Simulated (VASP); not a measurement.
# Ga2AsP (R3m) in VASP: notebook

One crystal, Ga2AsP, is run at these levels: PBEsol; tasks: single point.

Everything below comes from runs of VASP 6.6.1. Logs are shortened: lines on timing, memory, paths and dates and some standing lists are left out, and cuts for length are marked.

### 1 The structure

The structure is trigonal, space group R3m (No. 160). Conventional cell: a = 3.930 Å, b = 3.930 Å, c = 19.252 Å, α = 90.00°, β = 90.00°, γ = 120.00°. Around As (site symmetry 3m) lie 4 Ga at 2.42 to 2.45 Å. Ga (site symmetry 3m) has 1 P at 2.36 Å and 3 As at 2.42 Å as nearest neighbours. Ga (site symmetry 3m) is surrounded by 3 P at 2.39 Å and 1 As at 2.45 Å. P (site symmetry 3m) has 4 Ga at 2.36 to 2.39 Å as nearest neighbours.

The cell comes from a database or a generator and needn't be the stable form of this composition.

### 2 Single point, PBEsol

INCAR

```
SYSTEM = Ga2AsP
PREC     = Accurate       ! precision mode
ENCUT    = 460            ! plane-wave cutoff, eV
EDIFF    = 1E-6           ! SCF threshold, eV
ISMEAR   = 0              ! smearing method
SIGMA    = 0.05           ! smearing width, eV
LREAL    = .FALSE.        ! projectors in reciprocal space
LASPH    = .TRUE.         ! aspherical terms in the spheres
NELM     = 100            ! most SCF steps
ALGO     = Normal         ! electronic algorithm
ISIF     = 2              ! what is computed and relaxed
LWAVE    = .FALSE.        ! write WAVECAR
LCHARG   = .FALSE.        ! write CHGCAR
GGA      = PS             ! functional
ADDGRID  = .FALSE.
```

KPOINTS

```
regular mesh
0
G
  4 4 4
  0 0 0
```

POSCAR

```
Ga2AsP
1.0
    1.9651094380      1.1345564630      6.4172648725
   -1.9651094380      1.1345564630      6.4172648725
    0.0000000000     -2.2691129260      6.4172648725
As Ga P
1 2 1
Direct
    0.8750665300      0.8750665300      0.8750665300
    0.4975089600      0.4975089600      0.4975089600
    0.0024443000      0.0024443000      0.0024443000
    0.3749802200      0.3749802200      0.3749802200
```

Potentials or basis: VASP PAW PBE potentials, release 64 (As, Ga_d, P).

Launch:

```sh
$ cat potpaw_PBE.64/As/POTCAR potpaw_PBE.64/Ga_d/POTCAR potpaw_PBE.64/P/POTCAR > POTCAR
$ mpirun -np 1 vasp_std > vasp.out
```

OUTCAR:

```text
SYSTEM = Ga2AsP
   PREC = Accurate
   ENCUT = 460
   EDIFF = 1E-6
   ISMEAR = 0
   LREAL = .FALSE.
   LASPH = .TRUE.
   NELM = 100
   ISIF = 2
   GGA = PS

 Found     13 irreducible k-points:

 Following reciprocal coordinates:
            Coordinates               Weight
  0.000000  0.000000  0.000000      1.000000
  0.250000  0.000000 -0.000000      6.000000
  0.500000  0.000000 -0.000000      3.000000
  0.250000  0.250000 -0.000000      6.000000
  0.500000  0.250000  0.000000     12.000000
 -0.250000  0.250000  0.000000      6.000000
   k-points           NKPTS =     13   k-points in BZ     NKDIM =     13   number of bands    NBANDS=     22
   number of dos      NEDOS =    301   number of ions     NIONS =      4
   total plane-waves  NPLWV = 110592
   dimension x,y,z NGX =    48 NGY =   48 NGZ =   48
   dimension x,y,z NGXF=    96 NGYF=   96 NGZF=   96
   ions per type =               1   2   1
   NGX,Y,Z   is equivalent  to a cutoff of  11.72, 11.72, 11.72 a.u.
   NGXF,Y,Z  is equivalent  to a cutoff of  23.45, 23.45, 23.45 a.u.
 SYSTEM =  Ga2AsP
   PREC   = accura    normal or accurate (medium, high low for compatibility)
   ISTART =      0    job   : 0-new  1-cont  2-samecut
   ICHARG =      2    charge: 1-file 2-atom 10-const
   ISPIN  =      1    spin polarized calculation?
   LNONCOLLINEAR =      F non collinear calculations
   LSORBIT =      F    spin-orbit coupling
   LASPH  =      T    aspherical Exc in radial PAW
   ENCUT  =  460.0 eV  33.81 Ry    5.81 a.u.  11.90 11.90 11.90*2*pi/ulx,y,z
   NELM   =    100;   NELMIN=  2; NELMDL= -5     # of ELM steps
   EDIFF  = 0.1E-05   stopping-criterion for ELM
   LREAL  =      F    real-space projection
   EDIFFG = 0.1E-04   stopping-criterion for IOM
   NSW    =      0    number of steps for IOM
   IBRION =     -1    ionic relax: 0-MD 1-quasi-New 2-CG
   NFREE  =      0    steps in history (QN), initial steepest desc. (CG)
   ISIF   =      2    stress and relaxation
   ISYM   =      2    0-nonsym 1-usesym 2-fastsym
   POTIM  = 0.5000    time-step for ionic-motion
   TEBEG  =    0.0;   TEEND  =   0.0 temperature during run
   PSTRESS=    0.0 pullay stress
   NELECT =      36.0000    total number of electrons
   NUPDOWN=      -1.0000    fix difference up-down
   EMIN   =  10.00;   EMAX   =-10.00  energy-range for DOS
   EFERMI =   0.00;   METHOD = LEGACY
   ISMEAR =     0;   SIGMA  =   0.05  broadening in eV -4-tet -1-fermi 0-gaus
   EFERMI_NEDOS =   21; number of points for ismear=-14 and -15
   IALGO  =     38    algorithm
   IMIX   =      4    mixing-type and parameters
     AMIX     =   0.40;   BMIX     =  1.00
     AMIX_MAG =   1.60;   BMIX_MAG =  1.00
  volume/ion in A,a.u.               =      21.46       144.83
  Fermi-wavevector in a.u.,A,eV,Ry     =   1.225381  2.315633 20.429929  1.501557
  Thomas-Fermi vector in A             =   2.360421
   LORBIT       =      0    0 simple, 1 ext, 2 COOP (PROOUT), +10 PAW based schemes
   GGA     = PS    functional components
   LHFCALC =     F    Hartree Fock is set to
   AEXX    =    0.0000 exact exchange contribution
   IVDW    =     0    specifies the selected vdW correction
   LEPSILON=     F    determine dielectric tensor
   LRPA    =     F    only Hartree local field effects (RPA)
 non-spin polarized calculation
 Gauss-broadening in eV      SIGMA  =   0.05
  energy-cutoff  :      460.00
  volume of cell :       85.84
 maximum number of plane-waves:      1942
   NGX = 23   NGY = 23   NGZ = 23

 number of electron      36.0000000 magnetization

 Free energy of the ion-electron system (eV)
  ---------------------------------------------------
  ext. energy  EPLUGINS =         0.00000000
  ---------------------------------------------------
  free energy    TOTEN  =       -18.80345051 eV

  energy without entropy =      -18.80345051  energy(sigma->0) =      -18.80345051

 E-fermi :   4.4764     XC(G=0):  -9.8718

 val. band max:        4.2536813576   @ k =   0.0000   0.0000   0.0000
 cond. band min:       5.1733437784   @ k =   0.0000   0.0000   0.0000
 fundamental gap:      0.9196624208
 Fermi energy:         4.4763888312

 k-point     1 :       0.0000    0.0000    0.0000
  band No.  band energies     occupation
      1     -10.6431      2.00000
      2     -10.5765      2.00000
      3     -10.5765      2.00000
      4     -10.5070      2.00000
      5     -10.5070      2.00000
      6     -10.4856      2.00000
[... 14 lines left out ...]
     21       7.8567      0.00000
     22       7.8575      0.00000

 k-point     2 :       0.2500    0.0000   -0.0000
  band No.  band energies     occupation
      1     -10.6460      2.00000
      2     -10.5952      2.00000
      3     -10.5614      2.00000
      4     -10.5140      2.00000
      5     -10.5014      2.00000
      6     -10.4894      2.00000
[... 14 lines left out ...]
     21       7.7412      0.00000
     22       9.4111      0.00000

 k-point     3 :       0.5000    0.0000   -0.0000
  band No.  band energies     occupation
      1     -10.6604      2.00000
      2     -10.6060      2.00000
      3     -10.5498      2.00000
      4     -10.5213      2.00000
      5     -10.5000      2.00000
      6     -10.4924      2.00000
[... 14 lines left out ...]
     21       8.8795      0.00000
     22       8.9366      0.00000

 k-point     4 :       0.2500    0.2500   -0.0000
  band No.  band energies     occupation
      1     -10.6478      2.00000
      2     -10.5951      2.00000
      3     -10.5624      2.00000
      4     -10.5143      2.00000
      5     -10.5020      2.00000
      6     -10.4884      2.00000
[... 14 lines left out ...]
     21       8.7532      0.00000
     22       8.7720      0.00000

 k-point     5 :       0.5000    0.2500    0.0000
  band No.  band energies     occupation
      1     -10.6548      2.00000
      2     -10.6106      2.00000
      3     -10.5549      2.00000
      4     -10.5147      2.00000
      5     -10.5028      2.00000
      6     -10.4894      2.00000
[... 14 lines left out ...]
     21       8.3719      0.00000
     22       8.7904      0.00000

 k-point     6 :      -0.2500    0.2500    0.0000
  band No.  band energies     occupation
      1     -10.6541      2.00000
      2     -10.6079      2.00000
      3     -10.5556      2.00000
      4     -10.5143      2.00000
      5     -10.5014      2.00000
      6     -10.4924      2.00000
[... 14 lines left out ...]
     21       8.8053      0.00000
     22       9.7355      0.00000

 [... further k-points ...]

------------------------ aborting loop because EDIFF is reached ----------------------------------------

  FORCE on cell =-STRESS in cart. coord.  units (eV):
  Direction    XX          YY          ZZ          XY          YZ          ZX
  --------------------------------------------------------------------------------------
  -------------------------------------------------------------------------------------
  Total        0.0613547      0.0613547     -0.5364085      0.0000000      0.0000000      0.0000000
  in kB        1.1451031      1.1451031    -10.0113382      0.0000000      0.0000000      0.0000000
  external PRESSURE =      -2.5737106 kB  Pullay stress =       0.0000000 kB

 VOLUME and BASIS-vectors are now :
 -----------------------------------------------------------------------------
  energy-cutoff  :      460.00
  volume of cell :       85.84
      direct lattice vectors                 reciprocal lattice vectors
     1.965109438  1.134556463  6.417264872     0.254438756  0.146900284  0.051943209
    -1.965109438  1.134556463  6.417264872    -0.254438756  0.146900284  0.051943209
     0.000000000 -2.269112926  6.417264872     0.000000000 -0.293800568  0.051943209

 POSITION                                       TOTAL-FORCE (eV/Angst)
 -----------------------------------------------------------------------------------
      0.00000      0.00000     16.84660         0.000000      0.000000      0.032346
      0.00000      0.00000      9.57794         0.000000     -0.000000     -0.031411
      0.00000      0.00000      0.04706         0.000000      0.000000      0.007616
      0.00000      0.00000      7.21904         0.000000      0.000000     -0.008550
 -----------------------------------------------------------------------------------
    total drift:                               -0.000000     -0.000000     -0.000065

  FREE ENERGIE OF THE ION-ELECTRON SYSTEM (eV)
  ---------------------------------------------------
  free  energy   TOTEN  =       -18.8034505054 eV

  energy  without entropy=      -18.8034505054  energy(sigma->0) =      -18.80345051
```

It took 2 min on 1 thread of AMD EPYC, shared host; peak memory 0.28 GiB.

The run converged, but some of its settings lie outside the range that counts as converged, so its numbers aren't taken as properties of the crystal.

What came out:

```yaml
Free_energy: -18.8035 eV
Pressure: -0.3 GPa
Largest_force: 0.032 eV/Å
Band_gap_on_the_k_mesh: 0.92 eV, direct
```

Caveat: the k mesh is coarse (spacing up to 0.47 Å⁻¹), so the values aren't converged; the PAW data sets were made with another functional, which shifts forces and pressure a little.

### 3 Single point, PBEsol

INCAR is that of step 2.

KPOINTS is that of step 2.

POSCAR

```
Ga2AsP
1.0
    1.9651094380      1.1345564630      6.4172648725
   -1.9651094380      1.1345564630      6.4172648725
    0.0000000000     -2.2691129260      6.4172648725
As Ga P
1 2 1
Direct
    0.8878140000      0.8587490000      0.8719230000
    0.5139120000      0.4620610000      0.5269520000
    0.0102050000      0.0016220000      0.0001780000
    0.3712030000      0.3707640000      0.3937200000
```

Potentials or basis: VASP PAW PBE potentials, release 64 (As, Ga_d, P).

Launch:

```sh
$ cat potpaw_PBE.64/As/POTCAR potpaw_PBE.64/Ga_d/POTCAR potpaw_PBE.64/P/POTCAR > POTCAR
$ mpirun -np 1 vasp_std > vasp.out
```

It took 4.2 min on 1 thread of AMD EPYC, shared host; peak memory 0.31 GiB.

The run converged, but some of its settings lie outside the range that counts as converged, so its numbers aren't taken as properties of the crystal.

What came out:

```yaml
Free_energy: -18.6682 eV
Pressure: 0.3 GPa
Largest_force: 1.557 eV/Å
Band_gap_on_the_k_mesh: 0.93 eV, direct
```

Caveat: the k mesh is coarse (spacing up to 0.47 Å⁻¹), so the values aren't converged; the PAW data sets were made with another functional, which shifts forces and pressure a little.

### 4 Single point, PBEsol

INCAR: that of step 3 with these lines changed.

```diff
@@ -5,3 +5,3 @@
 ISMEAR   = 0              ! smearing method
-SIGMA    = 0.05           ! smearing width, eV
+SIGMA    = 0.5            ! smearing width, eV
 LREAL    = .FALSE.        ! projectors in reciprocal space
```

KPOINTS is that of step 3.

POSCAR

```
Ga2AsP
1.0
    1.9651094380      1.1345564630      6.4172648725
   -1.9651094380      1.1345564630      6.4172648725
    0.0000000000     -2.2691129260      6.4172648725
As Ga P
1 2 1
Direct
    0.8750665300      0.8750665300      0.8750665300
    0.4975089600      0.4975089600      0.4975089600
    0.0024443000      0.0024443000      0.0024443000
    0.3749802200      0.3749802200      0.3749802200
```

Launch:

```sh
$ cat potpaw_PBE.64/As/POTCAR potpaw_PBE.64/Ga_d/POTCAR potpaw_PBE.64/P/POTCAR > POTCAR
$ mpirun -np 1 vasp_std > vasp.out
```

Wall time 1.9 min (1 thread of AMD EPYC, shared host); peak memory 0.28 GiB.

These settings aren't checked as converged: the numbers below hold their error.

What came out:

* Free energy: -18.8065 eV
* Pressure: -0.2 GPa
* Largest force: 0.052 eV/Å
* Band gap on the k mesh: 0.93 eV, direct

Caveat: the k mesh is coarse (spacing up to 0.47 Å⁻¹), so the values aren't converged; the PAW data sets were made with another functional, which shifts forces and pressure a little.

### 5 The reference run

An earlier run on the cell as given: functional PBE; potentials or basis VASP PAW PBE potentials, release 64 (As, Ga_d, P); cutoff 520 eV; k mesh 8 × 8 × 8; occupations fermi-dirac, width 0.05 eV; no spin polarisation.

- Pressure: 2.7 GPa
- Largest force: 0.054 eV/Å
- Band gap on the k mesh: 0.99 eV, direct
